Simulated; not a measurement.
Debugging a calculation of Hf₃N₂

Intended: Hf₃N₂, PBEsol, plane waves and PAW. The input:

```yaml
crystal:
  lattice:
    - [1.594030058, 0.9203136831, 7.9652816906]
    - [-1.594030058, 0.9203136831, 7.9652816906]
    - [0.0, -1.8406273662, 7.9652816906]
  atoms:
    - { symbol: Hf, position: [0.999074, 0.999074, 0.999074] }
    - { symbol: Hf, position: [0.776915, 0.776915, 0.776915] }
    - { symbol: Hf, position: [0.222894, 0.222894, 0.222894] }
    - { symbol: "N", position: [0.387516, 0.387516, 0.387516] }
    - { symbol: "N", position: [0.502501, 0.502501, 0.502501] }
basis:
  ecutwfc: 420
kpoints:
  mp_grid: { grid: [12, 12, 12] }
hamiltonian:
  xc: pbesol
scf:
  occupations: { method: gaussian, width: 0.1 }
  max_iter: 2
  convergence: { accept_max_iter: true }
  initial_density: { chi_scale: 0, normalization: atom }
output:
  forces: true
  stress: true
  eigenvalues: true
```

Command:

```bash
dft run input.yaml --threads 1 --pin off --max-ram 2560MiB --backend cpu --events-out ev --progress --plain --runs-dir out
```

From the log (HF is the Harris–Foulkes energy, dr2 the density residual in eV):

```text
Warning: output.stress: scf.convergence.accept_max_iter lets an SCF close with its threshold on dr2 unmet. What such a close leaves in the stress no threshold then bounds, and a free energy that looks settled does not show it. To mend it, remove scf.convergence.accept_max_iter
basis.fft_grid_basis auto: the FFT boxes are laid along the combinations [[1, 0, -1], [0, 1, -1], [0, 0, 1]] of the cell's own vectors, 3.188, 3.188 and 8.175 Å long. The dense box has 24×24×60 points. Along the cell's own vectors, as sized, it would have 60×60×60, 6.25 times as many. Of the 6 symmetry operations that the crystal satisfies within crystal.symmetry.tolerance (time reversal apart …
Pseudopotential: Hf, paw, valence charge 26, recommended cutoff 420 eV (normal)
Pseudopotential: N, paw, valence charge 5, recommended cutoff 420 eV (normal)
Crystal: 5 atoms, lattice volume = 70.111 Å³
Basis set: ecut = 420 eV, 1383 PW (Γ), FFT grids on a1−a3, a2−a3, a3, exchange–correlation on 48×48×120 points (8 copies of the dense FFT grid, shifted against one another)
Bands: 53, of which v1, the nominal top of the filled ones, is band 44 counted from 1 (43 counted from 0)
Symmetry: 6 space group operations
Space group: R3m (ITA 160), of the structure as read, at distance tolerance 4.1e-5 Å
k-points: 189 of 1728 (time reversal used)
PAW frozen core: Hf, regenerated for the run's functional, and the local potential with it (the file was generated under x = pbe(κ = 0.804, μ = 0.2195), c = pbe(β = 0.0667))
PAW frozen core: N, regenerated for the run's functional, and the local potential with it (the file was generated under x = pbe(κ = 0.804, μ = 0.2195), c = pbe(β = 0.0667))
Initial density: superposition of atomic densities
SCF iter   1: HF=-47561.951406 eV  Δρ=1.19e-1  dr2=1.38e1
SCF iter   2: F=-47557.900100 eV  HF=-47558.830402 eV  Δρ=3.97e-2  dr2=1.27e0
stopped at the declared iteration budget: scf.max_iter = 2 spent with dr2 = 1.3e0 eV against the standard gate 1.0e-7 eV (scf.convergence.accept_max_iter; the run is reported unconverged — every observable carries the unconverged density's error)
SCF 1 stopped at its iteration budget after 2 iterations (unconverged): F = -47557.900100 eV  dr2 = 1.27e0
SCF stopped at the declared iteration budget after 2 iterations (unconverged)
Free energy (F): -47557.900100 eV
E sigma→0 (E₀):  -47557.894409 eV
Entropy (-TS):   -0.011381 eV (-2.276 meV/atom)
Fermi energy:    21.382005 eV
--- Forces (eV/Å), atoms counted from 1 ---
  atom   1  Hf     0.00000000    -0.00000000     0.13874050
  atom   2  Hf     0.00000000     0.00000000     0.01390425
  atom   3  Hf     0.00000000    -0.00000000    -0.19045397
  atom   4  N      0.00000000     0.00000000     0.05985298
  atom   5  N      0.00000000     0.00000000     0.00333014
--- Stress (GPa, compression-positive) ---
       -3.839100       0.000000      -0.000000
        0.000000      -3.839100      -0.000000
       -0.000000      -0.000000      -4.848318
  P = ⅓ Tr σ = -4.1755 GPa (-41.755 kbar)
```

Problem. Name the fault and the cure.

Solution. The fault is an unconverged density accepted at the iteration limit. The numbers come from a density that isn't self-consistent. The cure is a higher limit and no acceptance.

The change to the input (which also takes the starting density of the reference run):

```diff
 scf:
-  max_iter: 2
-  convergence: { accept_max_iter: true }
-  initial_density: { chi_scale: 0, normalization: atom }
```

Result of the mended run: a pressure of -6.14 GPa, a largest force of 0.286 eV/Å.

Time of the mended run: 86 s on 1 thread of Arm Neoverse V2, with other jobs on the host, peak memory 0.69 GiB.